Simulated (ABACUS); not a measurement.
# InTe (Fm-3m) in ABACUS: equation of state

Aim: energy against volume of InTe in PBEsol, for its equilibrium volume and stiffness.

Program: ABACUS 3.10.1. These are calculated values, not measurements. Logs are shortened: lines on timing, memory, paths and dates and some standing lists are left out, and cuts for length are marked.

## Step 1: Starting point

The structure is cubic, space group Fm-3m (No. 225). Conventional cell: a = 6.160 Å, b = 6.160 Å, c = 6.160 Å, α = 90.00°, β = 90.00°, γ = 90.00°. Te (site symmetry m-3m) is surrounded by 6 In at 3.08 Å. Around In (site symmetry m-3m) lie 6 Te at 3.08 Å.

## Step 2: Equation of state, PBEsol, 27.47 Å³/atom (volume scaled by 0.94)

File INPUT:

```
INPUT_PARAMETERS
suffix              InTe
calculation         scf
basis_type          pw
pseudo_dir          ./
symmetry            1
dft_functional      pbesol
ecutwfc             83
pseudo_rcut         7
nspin               1
nbands              19
ks_solver           dav
smearing_method     fd
smearing_sigma      0.00367493
scf_thr             1e-08
scf_nmax            100
mixing_type         broyden
mixing_beta         0.7
cal_force           1
cal_stress          1
kpar                4
```

File STRU:

```
ATOMIC_SPECIES
Te 127.6000 Te.upf
In 114.8180 In.upf

LATTICE_CONSTANT
1.8897261246

LATTICE_VECTORS
0.0000000000 3.0171252148 3.0171252148
3.0171252148 0.0000000000 3.0171252148
3.0171252148 3.0171252148 0.0000000000

ATOMIC_POSITIONS
Direct

Te
0.0
1
0.5000000000 0.5000000000 0.5000000000 1 1 1

In
0.0
1
0.0000000000 0.0000000000 0.0000000000 1 1 1
```

File KPT:

```
K_POINTS
0
Gamma
8 8 8 0 0 0
```

Potentials or basis: PseudoDojo NC SR 0.4.1 PBEsol standard, plane waves.

Launch:

```sh
$ OMP_NUM_THREADS=1 mpirun -np 4 abacus > log
```

running log:

```text
ABACUS v3.10.1

               Atomic-orbital Based Ab-initio Computation at UStc

 ------------------------------------------------------------------------------------

 READING GENERAL INFORMATION
                           global_out_dir = OUT.InTe/
                           global_in_card = INPUT
                               pseudo_dir = ./
                              orbital_dir =
                                    DSIZE = 4
                                    GSIZE = 1

 READING UNITCELL INFORMATION
                                    ntype = 2
                  lattice constant (Bohr) = 1.88973
              lattice constant (Angstrom) = 1

 READING ATOM TYPE 1
                               atom label = Te
                      L=0, number of zeta = 1
                      L=1, number of zeta = 1
                      L=2, number of zeta = 1
             number of atom for this type = 1

 READING ATOM TYPE 2
                               atom label = In
                      L=0, number of zeta = 1
                      L=1, number of zeta = 1
                      L=2, number of zeta = 1
             number of atom for this type = 1

                        TOTAL ATOM NUMBER = 2
DIRECT COORDINATES
    atom                   x                   y                   z     mag                  vx                  vy                  vz
taud_Te1            0.5000000000        0.5000000000        0.5000000000  0.0000        0.0000000000        0.0000000000        0.0000000000
taud_In1            0.0000000000        0.0000000000        0.0000000000  0.0000        0.0000000000        0.0000000000        0.0000000000

                          Volume (Bohr^3) = 370.686
                             Volume (A^3) = 54.93

 Lattice vectors: (Cartesian coordinate: in unit of a_0)
                   +0            +3.01713            +3.01713
             +3.01713                  +0            +3.01713
             +3.01713            +3.01713                  +0
 Reciprocal vectors: (Cartesian coordinate: in unit of 2 pi/a_0)
            -0.165721           +0.165721           +0.165721
            +0.165721           -0.165721           +0.165721
            +0.165721           +0.165721           -0.165721
 The esolver type has been set to : ksdft_pw

                PAO radial cut off (Bohr) = 7

 Read in pseudopotential file is Te.upf
                     pseudopotential type = NC
          exchange-correlation functional = PBESOL
                 nonlocal core correction = 1
                        valence electrons = 16
                                     lmax = 2
                           number of zeta = 3
[... 7 lines left out ...]
                PAO radial cut off (Bohr) = 7

 Read in pseudopotential file is In.upf
                     pseudopotential type = NC
          exchange-correlation functional = PBESOL
                 nonlocal core correction = 1
                        valence electrons = 13
                                     lmax = 2
                           number of zeta = 3
[... 5 lines left out ...]
                           L of projector = 2
                           L of projector = 2
     initial pseudo atomic orbital number = 18

 SETUP THE ELECTRONS NUMBER
            electron number of element Te = 16
      total electron number of element Te = 16
            electron number of element In = 13
      total electron number of element In = 13
            AUTOSET number of electrons:  = 29
                           occupied bands = 15
                                   NBANDS = 19
                                   NLOCAL = 18

%%%%%%%%%%%%%%%%%%%%%%%%%%%%%%%%%%%%%%%%%%%%%%%%%%%%%%%%%%%%%%%%%%%%%%%%%%%%%%%%%%%%%%%%%%%%%%%%%%%%%%%%%%
 Warning: the number of valence electrons in pseudopotential > 6 for Te: [Kr] 4d10 5s2 5p4
 Warning: the number of valence electrons in pseudopotential > 3 for In: [Kr] 4d10 5s2 5p1
 Pseudopotentials with additional electrons can yield (more) accurate outcomes, but may be less efficient.
 If you're confident that your chosen pseudopotential is appropriate, you can safely ignore this warning.
%%%%%%%%%%%%%%%%%%%%%%%%%%%%%%%%%%%%%%%%%%%%%%%%%%%%%%%%%%%%%%%%%%%%%%%%%%%%%%%%%%%%%%%%%%%%%%%%%%%%%%%%%%

 SETUP THE PLANE WAVE BASIS
 energy cutoff for charge/potential (unit:Ry) = 332
            fft grid for charge/potential = [ 48, 48, 48 ]
                        fft grid division = [ 1, 1, 1 ]
        big fft grid for charge/potential = [ 48, 48, 48 ]
                                     nbxx = 110592
                                     nrxx = 110592

 SETUP PLANE WAVES FOR CHARGE/POTENTIAL
                    number of plane waves = 38013
                         number of sticks = 1495

 PARALLEL PW FOR CHARGE/POTENTIAL
     PROC   COLUMNS(POT)             PW
        1           1495          38013
 --------------- sum -------------------
        1           1495          38013
                            number of |g| = 367
                                  max |g| = 29.99
                                  min |g| = 0
[... 33 lines left out ...]
                   SPACE GROUP OPERATIONS = 48
                              POINT GROUP = O_h
               POINT GROUP IN SPACE GROUP = O_h

 SETUP K-POINTS
                                    nspin = 1
                   Input type of k points = Monkhorst-Pack(Gamma)
                                   nkstot = 512
                       right hand lattice = 1
(for reciprocal lattice: )
                             BRAVAIS TYPE = 2
                     BRAVAIS LATTICE NAME = 02. Cubic I (body-centered)
                                    ibrav = 2
                       right hand lattice = 1
(for k-lattice: )
                             BRAVAIS TYPE = 2
                     BRAVAIS LATTICE NAME = 02. Cubic I (body-centered)
                                    ibrav = 2
                       right hand lattice = 1
                        ROTATION MATRICES = 48
                               nkstot_ibz = 29
K-POINTS REDUCTION ACCORDING TO SYMMETRY
     IBZ    DIRECT_X    DIRECT_Y    DIRECT_Z  WEIGHT  ibz2bz
       1  0.00000000  0.00000000  0.00000000  0.0020       0
       2  0.12500000  0.12500000  0.12500000  0.0156       1
       3  0.25000000  0.25000000  0.25000000  0.0156       2
       4  0.37500000  0.37500000  0.37500000  0.0156       3
       5  0.50000000  0.50000000  0.50000000  0.0078       4
       6  0.12500000  0.12500000  0.00000000  0.0117       9
[... 21 lines left out ...]
      28 -0.12500000  0.50000000  0.37500000  0.0234     101
      29  0.50000000  0.25000000 -0.25000000  0.0117     166

                               nkstot now = 29
[... K-POINTS DIRECT COORDINATES: 29 rows ...]

           k-point number in this process = 8
       minimum distributed K point number = 7
[... stars of the k points ...]

[... K-POINTS CARTESIAN COORDINATES: 8 rows ...]

[... K-POINTS DIRECT COORDINATES: 8 rows ...]

 SETUP PLANE WAVES FOR WAVE FUNCTIONS
     energy cutoff for wavefunc (unit:Ry) = 83
              fft grid for wave functions = [ 48, 48, 48 ]
                    number of plane waves = 5577
                         number of sticks = 421

 PARALLEL PW FOR WAVE FUNCTIONS
     PROC   COLUMNS(POT)             PW
        1            421           5577
 --------------- sum -------------------
        1            421           5577

 SETUP NONLOCAL PSEUDOPOTENTIALS IN PLANE WAVE BASIS
 Te non-local projectors:
 projector 1 L=0
 projector 2 L=0
 projector 3 L=1
 projector 4 L=1
 projector 5 L=2
 projector 6 L=2
 In non-local projectors:
 projector 1 L=0
 projector 2 L=0
 projector 3 L=1
 projector 4 L=1
 projector 5 L=2
 projector 6 L=2
      TOTAL NUMBER OF NONLOCAL PROJECTORS = 36

 Init Non-Local PseudoPotential table :
 Init Non-Local-Pseudopotential done.

                                     npwx = 4766

 Make real space PAO into reciprocal space.
       max mesh points in Pseudopotential = 701
     dq(describe PAO in reciprocal space) = 0.01
                                    max q = 1098

 number of pseudo atomic orbitals for Te is 3
WARNING: norm of atomic wavefunction # 2 of atomic type Te is 0.999977, renormalized
WARNING: norm of atomic wavefunction # 3 of atomic type Te is 0.99875, renormalized

 number of pseudo atomic orbitals for In is 3
WARNING: norm of atomic wavefunction # 2 of atomic type In is 0.999327, renormalized
WARNING: norm of atomic wavefunction # 3 of atomic type In is 0.979853, renormalized

 -------------------------------------------
[... 5 lines left out ...]

 Notice: Threshold on eigenvalues was too large.
 hsover_error=0.29 > DRHO=0.0222421
 Origin diag ethr = 0.01
 New diag ethr = 7.66968e-05

 Density error is 0.0225227611996
                          Error Threshold = 7.66967912814e-05
----------------------------------------------------------
     Energy           Rydberg                 eV
----------------------------------------------------------
 E_KohnSham     -341.9872420584      -4652.9751352992
 E_Harris       -342.6060656249      -4661.3946618612
 E_Fermi        0.8254625677         11.2309944064
----------------------------------------------------------
[... 51 lines left out ...]
 Density error is 3.32871709184e-09
                          Error Threshold = 2.6549478354e-10
----------------------------------------------------------
     Energy           Rydberg                 eV
----------------------------------------------------------
 E_KohnSham     -341.9927756615      -4653.0504238328
 E_KS(sigma->0) -341.9924016566      -4653.0453352348
 E_Harris       -341.9929543525      -4653.0528550482
 E_band         -18.1961350019       -247.5711176034
 E_one_elec     -120.6902353184      -1642.0748932910
 E_Hartree      77.8446735696        1059.1311194969
 E_xc           -88.5108202236       -1204.2514896948
 E_Ewald        -210.6356456793      -2865.8449831480
 E_entropy(-TS) -0.0007480098        -0.0101771960
 E_descf        0.0000000000         0.0000000000
 E_exx          0.0000000000         0.0000000000
 E_Fermi        0.8216984457         11.1797808989
----------------------------------------------------------

 charge density convergence is achieved
 final etot is -4653.0504238 eV
 EFERMI = 11.179780899 eV

 STATE ENERGY(eV) AND OCCUPATIONS    NSPIN == 1
 1/8 kpoint (Cartesian) = 0.0000 0.0000 0.0000 (4693 pws)
       1       -26.1046     0.00390625
       2       -26.1046     0.00390625
       3       -26.1005     0.00390625
       4       -26.1005     0.00390625
       5       -26.1005     0.00390625
       6       -3.72391     0.00390625
[... 104 lines left out ...]
       6       -3.74606      0.0234375
[... 11 lines left out ...]
      18        16.2118    4.59374e-46
      19        16.2118    4.59374e-46

[... levels at 2 further k points ...]

------------------------------------------------------------------------------------------
 TOTAL-FORCE (eV/Angstrom)
------------------------------------------------------------------------------------------
                       Te1         0.0000000000         0.0000000000         0.0000000000
                       In1         0.0000000000         0.0000000000         0.0000000000
------------------------------------------------------------------------------------------

----------------------------------------------------------------
 TOTAL-STRESS (KBAR)
----------------------------------------------------------------
        37.5288551091        -0.0000000000         0.0000000000
        -0.0000000000        37.5288551091         0.0000000000
        -0.0000000000         0.0000000000        37.5288551091
----------------------------------------------------------------
 TOTAL-PRESSURE: 37.528855 KBAR

 --------------------------------------------
 !FINAL_ETOT_IS -4653.0504238327976054 eV
 --------------------------------------------
```

Run time: 9.7 s. Hardware: 4 MPI ranks of Intel Xeon Platinum 8375C at 2.90GHz (Ice Lake), shared host; peak memory 0.4 GiB.

What came out:

| Item | Value |
| --- | --- |
| Free energy | -4653.0504 eV |
| Pressure | 3.8 GPa |
| Band gap on the k mesh | none (metal or under the smearing width) |

## Step 3: Equation of state, PBEsol, 28.05 Å³/atom (volume scaled by 0.96)

INPUT is that of step 2.

STRU: that of step 2 with these lines changed.

```diff
@@ -8,5 +8,5 @@
 LATTICE_VECTORS
-0.0000000000 3.0171252148 3.0171252148
-3.0171252148 0.0000000000 3.0171252148
-3.0171252148 3.0171252148 0.0000000000
+0.0000000000 3.0383732756 3.0383732756
+3.0383732756 0.0000000000 3.0383732756
+3.0383732756 3.0383732756 0.0000000000
```

KPT is that of step 2.

Potentials or basis: PseudoDojo NC SR 0.4.1 PBEsol standard, plane waves.

Launch:

```sh
$ OMP_NUM_THREADS=1 mpirun -np 4 abacus > log
```

Run time: 10 s. Hardware: 4 MPI ranks of Intel Xeon Platinum 8375C at 2.90GHz (Ice Lake), shared host; peak memory 0.44 GiB.

The run converged. Its results:

* Free energy: -4653.0730 eV
* Pressure: 2.4 GPa
* Band gap on the k mesh: none (metal or under the smearing width)

(Part 1 of 2 ends here.)
